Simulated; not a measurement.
**Relaxation: Ba₃In₂Br₂O₅**

The input file (plane waves):

```yaml
crystal:
  lattice:
    - [0.0, 4.280361, 0.0]
    - [4.280361, 0.0, 0.0]
    - [2.140181, 2.140181, -13.005875]
  atoms:
    - { symbol: Ba, position: [0.5, 0.5, 0.0] }
    - { symbol: Ba, position: [0.3448, 0.3448, 0.3104] }
    - { symbol: Ba, position: [0.6552, 0.6552, 0.6896] }
    - { symbol: In, position: [0.0794, 0.0794, 0.8412] }
    - { symbol: In, position: [0.9206, 0.9206, 0.1588] }
    - { symbol: Br, position: [0.2048, 0.2048, 0.5904] }
    - { symbol: Br, position: [0.7952, 0.7952, 0.4096] }
    - { symbol: O, position: [0.5896, 0.0896, 0.8208] }
    - { symbol: O, position: [0.0896, 0.5896, 0.8208] }
    - { symbol: O, position: [0.4104, 0.9104, 0.1792] }
    - { symbol: O, position: [0.9104, 0.4104, 0.1792] }
    - { symbol: O, position: [0.0, 0.0, 0.0] }
  symmetry: { tolerance: 0.0003 }
kpoints:
  mp_grid: { grid: [5, 5, 5], shift: [0, 0, 0] }
magnetization:
  spin_polarized: false
scf:
  occupations: { method: fermi_dirac }
  lower_state_search: "off"
hamiltonian:
  pseudopotentials: { kind: paw }
  xc: pbe
basis:
  ecutwfc: 420
  fft_grid_basis: typed
relax:
  max_steps: 40
output:
  forces: true
  stress: true
  eigenvalues: true
  populations: true
  elf: true
  write_potential: true
  volumetric_format: npy
  dos:
    e_range: [-12, 8]
    de: 0.05
    projected: { site_lists: { Ba: [Ba], Br: [Br], In: [In], O: [O] } }
  bader: false
checkpoint:
  read: saved_state
```

Run with:

```bash
dft run input.yaml --threads 2 --pin off --max-ram 3584MiB --backend cpu --events-out ev --progress --plain --runs-dir out
```

Origin of the cell: a database entry, scaled a little.

The smearing width isn't typed, so it takes its default of 0.1 eV.

The saved state is a converged single point of the same cell.

Steps:

```json
{"step": "1", "ΔF (meV/atom)": "0.0", "max force component (eV/Å)": "0.226", "SCF iterations": "6", "step was": "accepted"}
{"step": "2", "ΔF (meV/atom)": "3.6", "max force component (eV/Å)": "0.683", "SCF iterations": "7", "step was": "rejected"}
{"step": "3", "ΔF (meV/atom)": "-0.9", "max force component (eV/Å)": "0.037", "SCF iterations": "8", "step was": "accepted"}
{"step": "4", "ΔF (meV/atom)": "-0.9", "max force component (eV/Å)": "0.005", "SCF iterations": "6", "step was": "accepted"}
```

Before:

Space group I4/mmm (No. 139); the run's cell has a = 4.280 Å, b = 4.280 Å, c = 13.353 Å, α = 80.78°, β = 80.78°, γ = 90.00°. Shortest distances: In–O 2.07 Å, Ba–O 2.74 Å, O–O 3.03 Å, Br–In 3.26 Å, Ba–Br 3.29 Å.

After:

Space group I4/mmm (No. 139); the run's cell has a = 4.280 Å, b = 4.280 Å, c = 13.353 Å, α = 80.78°, β = 80.78°, γ = 90.00°. Shortest distances: In–O 2.08 Å, Ba–O 2.72 Å, O–O 3.03 Å, Br–In 3.25 Å, Ba–Br 3.30 Å, Ba–In 3.60 Å.

```
CELL_PARAMETERS angstrom
0.00000 4.28036 0.00000
4.28036 0.00000 0.00000
2.14018 2.14018 -13.00587
ATOMIC_POSITIONS crystal
Ba 0.50000 0.50000 0.00000
Ba 0.34521 0.34521 0.30959
Ba 0.65479 0.65479 0.69041
In 0.08000 0.08000 0.83999
In 0.92000 0.92000 0.16001
Br 0.20500 0.20500 0.58999
Br 0.79500 0.79500 0.41001
O 0.59054 0.09054 0.81893
O 0.09054 0.59054 0.81893
O 0.40946 0.90946 0.18107
O 0.90946 0.40946 0.18107
O 0.00000 0.00000 0.00000
```

* Free energy lowered by: 0.9 meV/atom
* Final pressure: 2.06 GPa
* Relaxation steps listed: 4

Caveats: the SCF threshold is looser than advised for a stress; the relaxation held the start's symmetry, so the end may be a saddle point.

The run took 44 s of wall time on 2 CPU thread(s) of a shared host, from a saved density.
